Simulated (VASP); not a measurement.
Set up this calculation in VASP 6.6.1, as the native input.

```yaml
Task: relaxation of cell and atoms
Functional: PBEsol
Potentials_or_basis: VASP PAW PBE potentials, release 64 (Cs_sv, H)
Cutoff: 600 eV
k_mesh: 8 × 8 × 8
Occupations: gaussian, width 0.02 eV
Spin: no spin polarisation
Dipole_correction: no
Further_INCAR_settings: ALGO = Normal; EDIFF = 1e-07; IBRION = 2; EDIFFG = -0.005; NSW = 70; ISIF = 3
```

The structure of CsH lies in POSCAR:

```
CsH
1.0
    0.0000000000      3.2165043114      3.2165043114
    3.2165043114      0.0000000000      3.2165043114
    3.2165043114      3.2165043114      0.0000000000
Cs H
1 1
Direct
    0.0000000000      0.0000000000      0.0000000000
    0.5000000000      0.5000000000      0.5000000000
```

These files were run (other wordings do the same):

INCAR

```
PREC = Accurate
ENCUT = 600
EDIFF = 1E-7
ISMEAR = 0
SIGMA = 0.02
LREAL = F
LASPH = T
NELM = 60
ALGO = Normal
ISIF = 3
LWAVE = F
LCHARG = F
GGA = PS
IBRION = 2
NSW = 70
EDIFFG = -0.005
```

KPOINTS

```
Automatic mesh
0
Gamma
  8 8 8
```

Potentials or basis: VASP PAW PBE potentials, release 64 (Cs_sv, H).

The run is started by

```console
$ cat potpaw_PBE.64/Cs_sv/POTCAR potpaw_PBE.64/H/POTCAR > POTCAR
$ mpirun -np 1 vasp_std > vasp.out
```

It gave:

The relaxed volume is 30.76 Å³/atom and the relaxed cell is a = 4.431 Å, b = 4.431 Å, c = 4.431 Å, α = 60.00°, β = 60.00°, γ = 60.00°. The space group after relaxing (to 0.05 Å) is Fm-3m (No. 225), the energy gained by relaxing is 5.9 meV/atom and the ionic steps are 4. The pressure after relaxing is 0.0 GPa and the band gap on the k mesh is 2.05 eV, direct.

Caveat: the PAW data sets were made with another functional, which shifts forces and pressure a little; spin-orbit coupling is left out, which moves the levels of the heavy elements.

Run time: 48 s on 1 thread of Intel(R) Xeon(R) Platinum 8559C (Emerald Rapids), on a shared host, peak memory 0.22 GiB.
